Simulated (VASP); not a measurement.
Input of a VASP 6.6.1 run:

The input run.py:

```python
from ase.calculators.vasp import Vasp
from ase.dft.bandgap import bandgap
from ase.io import read

atoms = read('POSCAR')
atoms.set_initial_magnetic_moments([0.0, 0.0, 1.0, -0.5])
calc = Vasp(
    directory='calc',
    xc='rev-vdw-df2',
    pp='PBE',
    setups='minimal',
    pp_version='54',
    prec='High',
    encut=600,
    ediff=1e-06,
    ismear=0,
    sigma=0.05,
    lreal=False,
    lasph=True,
    nelm=100,
    algo='Normal',
    isif=2,
    lwave=False,
    lcharg=False,
    ispin=2,
    lorbit=11,
    lmaxmix=4,
    ldautype=2,
    ldauprint=1,
    amix=0.2,
    bmix=0.0001,
    amix_mag=0.8,
    bmix_mag=0.0001,
    ldau_luj={'Ni': {'L': 2, 'U': 2, 'J': 0}},
    kpts=[7, 7, 9],
    gamma=True,
)
atoms.calc = calc

print('energy (eV):', atoms.get_potential_energy())
print('free energy (eV):', atoms.get_potential_energy(force_consistent=True))
print('forces (eV/A):')
print(atoms.get_forces())
print('stress (eV/A^3, Voigt):', atoms.get_stress())
print('Fermi level (eV):', calc.get_fermi_level())
print('moment (muB):', atoms.get_magnetic_moment())
print('site moments (muB):', atoms.get_magnetic_moments())
gap, top, bottom = bandgap(calc)
print('band gap (eV):', gap, 'from (spin, k, band)', top, 'to', bottom)
```

POSCAR

```
ZnNi
1.0
    2.8920950000      2.8220390000     -0.0115330000
   -2.9923030000      2.9222470000     -0.0465330000
    0.0175000000     -0.0290330000      2.9122380000
Zn Ni
2 2
Direct
    0.5000000000      0.0000000000      0.5000000000
    0.0000000000      0.5000000000      0.5000000000
    0.0000000000      0.0000000000      0.0000000000
    0.5000000000      0.5000000000      0.0000000000
```

Potentials or basis: VASP PAW PBE potentials, release 54 (Zn, Ni).

Command:

```sh
$ python run.py
```

Q: What does it give for the pressure?

A: -6.9 GPa.

Q: Predict the site moments.

A: Zn -0.00; Ni +0.14 μB.

Eigenvalues of the final occupation matrices:
| site | spin | trace | eigenvalues |
| --- | --- | --- | --- |
| site 3 d | 1 | 4.36 | 0.85 0.87 0.87 0.88 0.88 |
| site 3 d | 2 | 4.22 | 0.79 0.81 0.87 0.87 0.88 |
| site 4 d | 1 | 4.36 | 0.85 0.87 0.87 0.88 0.88 |
| site 4 d | 2 | 4.22 | 0.79 0.81 0.87 0.87 0.88 |

Caveat: the PAW data sets were made with another functional, which shifts forces and pressure a little; the U is typed as a test and isn't derived for this compound. The state reached can hang on the start; a lower one may exist.

The rev-vdW-DF2+U single point behind this (4 atoms in its input) took 11 min on one MPI rank of Intel Xeon Platinum 8259CL (Skylake/Cascade Lake). The host was shared with other jobs, which can slow a run.
